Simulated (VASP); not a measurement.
# MnN under changes of volume

One of the cells (9.030 Å³/atom); the others are scaled copies at fixed shape and fractional positions:

```xyz
2
Lattice="0.0000 2.0824 2.0824 2.0824 0.0000 2.0824 2.0824 2.0824 0.0000" Properties=species:S:1:pos:R:3 pbc="T T T"
Mn    0.0000    0.0000    0.0000
N     2.0824    2.0824    2.0824
```

Measurements of this composition are mostly on another form, of space group No. 139.

- Program: VASP 6.6.1
- Functional: PBE
- Potentials or basis: VASP PAW PBE potentials, release 64 (Mn_pv, N)
- Cutoff: 520 eV
- k mesh: 11 × 11 × 11
- Occupations: fermi-dirac, width 0.05 eV
- Spin: collinear spin, ferromagnetic start
- Starting moments: [4.0, 0.0] μB

| volume (Å³/atom) | energy over the lowest point (meV/atom) | pressure (GPa) | moment (μB per cell) |
| --- | --- | --- | --- |
| 8.322 | 8.97 | 8.7 | 2.61 |
| 8.499 | 1.81 | 3.9 | 2.71 |
| 8.676 | 0.00 | -0.3 | 2.80 |
| 9.030 | 5.79 | -4.3 | 3.12 |
| 9.207 | ? | ? | ? |
| 9.384 | 18.53 | -8.9 | 3.32 |

Question: What does the run at 9.207 Å³/atom give?

Answer: Energy over the lowest point 10.81 meV/atom; pressure -6.2 GPa; moment 3.25 μB per cell.

Worked out: A Birch-Murnaghan fit of order 3 (a polynomial in V^(-2/3)) to the other rows has its minimum at 8.67 Å³/atom with B0 = V·E''(V) = 163 GPa (rough, since the energies scatter). It gives 11.74 meV/atom at 9.207 Å³/atom, against the run's 10.81, and -dE/dV = -5.9 GPa, against -6.2. A parabola through the other rows of the moment, of slope 0.711 μB per Å³/atom there, gives 3.21 μB, against the run's 3.25.

Energies are extrapolated to zero smearing.

Caveats: a cell with one magnetic atom can't hold antiferromagnetic order, which such compounds often take.

Timing: 6 timed runs behind this (PBE equation of state; inputs of 2 atoms) took 58 to 72 s of wall time each (median 65 s), on one MPI rank of AMD EPYC 7R13 (Zen 3). Launch command: `mpirun -np 1 vasp_std > vasp.out`. The hosts were shared with other jobs, which can slow a run.
